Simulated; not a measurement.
**InAs under changes of volume**

One of the cells (28.529 Å³/atom); the others are scaled copies at fixed shape and fractional positions:

```xyz
4
Lattice="4.3114 0.0000 0.0000 -2.1557 3.7338 0.0000 0.0000 0.0000 7.0888" Properties=species:S:1:pos:R:3 pbc="T T T"
In    0.0000    2.4892    0.0042
In    2.1557    1.2446    3.5486
As    0.0000    2.4892    2.6577
As    2.1557    1.2446    6.2021
```

Measurements of this composition are mostly on another form, of space group No. 216.

| Quantity | Value |
| --- | --- |
| Program | unnamed code |
| Functional | revPBE |
| Potentials or basis | built-in PAW |
| Cutoff | 420 eV (not typed: the program's choice for these potentials) |
| k mesh | 7 × 7 × 4 |
| Occupations | fermi-dirac, width 0.05 eV |
| Spin | no spin polarisation |

```tsv
volume (Å³/atom)	energy over the lowest point (meV/atom)	pressure (GPa)	largest force (eV/Å)
26.817	?	?	?
27.387	48.20	5.8	0.018
27.958	30.08	4.4	0.014
28.529	16.64	3.2	0.009
29.099	7.43	2.0	0.005
29.670	2.02	1.0	0.000
30.240	0.00	0.1	0.004
```

Task: What does the run at 26.817 Å³/atom give?

Result: Energy over the lowest point 71.49 meV/atom; pressure 7.3 GPa; largest force 0.023 eV/Å.

Worked out: A Birch-Murnaghan fit of order 3 (a polynomial in V^(-2/3)) to the other rows has its minimum at 30.32 Å³/atom, just outside them, with B0 = V·E''(V) = 45 GPa and B' = 4.5 at fixed shape and positions, which overstates the stiffness. It gives 71.50 meV/atom at 26.817 Å³/atom, against the run's 71.49, and -dE/dV = 7.3 GPa, against 7.3.

Energies are extrapolated to zero smearing.

Caveats: the PAW data sets come from PBE, with cores solved anew for the run's functional, which leaves a small shift of forces and pressure.

Cost: 7 timed runs behind this (revPBE single point; inputs of 4 atoms) took 4.1 to 6.7 s of wall time each (median 5 s), on 2 threads of Arm Neoverse V1. Launch command: `dft run input.yaml --threads 2 --pin off --max-ram 5120MiB --backend cpu --events-out ev --progress --plain --runs-dir out`. The hosts were shared with other jobs. The program was a development build.
